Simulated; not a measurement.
Here is a calculation.

File input.yaml:

```yaml
crystal:
  lattice:
    - [-1.88855, 1.88855, 6.68955]
    - [1.88855, -1.88855, 6.68955]
    - [1.88855, 1.88855, -6.68955]
  atoms:
    - { symbol: Tl, position: [0.0, 0.0, 0.0] }
    - { symbol: Cu, position: [0.25, 0.75, 0.5] }
    - { symbol: Cu, position: [0.75, 0.25, 0.5] }
    - { symbol: S, position: [0.64, 0.64, 0.0] }
    - { symbol: S, position: [0.36, 0.36, 0.0] }
hamiltonian:
  xc: lda
  pseudopotentials: { kind: paw }
  hubbard: { sites: [{ species: Cu, l: d, u_eff: 4.0 }] }
kpoints:
  mp_grid: { grid: [10, 10, 10] }
  band_path:
    path:
      - [[0.0, 0.0, 0.0], [0.0, 0.0, 0.5], [-0.0398504446, 0.0398504446, 0.5], [-0.2699252223, 0.2699252223, 0.2699252223], [0.0, 0.0, 0.0], [0.5, 0.5, -0.5], [0.2699252223, 0.7300747777, -0.2699252223], [0.0, 0.5, 0.0], [0.25, 0.25, 0.25], [0.5, 0.5, -0.0398504446], [0.5, 0.5, -0.5]]
      - [[0.0, 0.0, 0.5], [0.25, 0.25, 0.25]]
    npoints: 14
scf:
  occupations: { method: fermi_dirac, width: 0.05 }
  n_extra_bands: 12
output:
  forces: true
  stress: true
  eigenvalues: true
  fatbands: true
```

Potentials or basis: built-in PAW.

Launch:

```console
$ dft run input.yaml --threads 2 --pin off --max-ram 5632MiB --backend cpu --events-out ev --progress --plain --runs-dir out
```

Predict the largest force.

0.867 eV/Å.

Predict the band gap on the k mesh.

none (metal or under the smearing width).

Stress tensor (GPa, compression positive):
```
-7.17  0.00  0.00
 0.00 -7.17  0.00
 0.00  0.00 -6.06
```

Caveat: spin-orbit coupling is left out, which moves the levels of the heavy elements; the run has no spin polarisation; U without spin polarisation on a metal has little footing; the PAW data sets come from PBE, with cores solved anew for the run's functional, which leaves a small shift of forces and pressure.

Run time: the LDA+U band structure behind this (5 atoms in its input) took 56 s of wall time on 2 threads of Arm Neoverse N1, with a peak memory of 0.82 GiB. The host was shared, so the time is rough. The program was a development build.
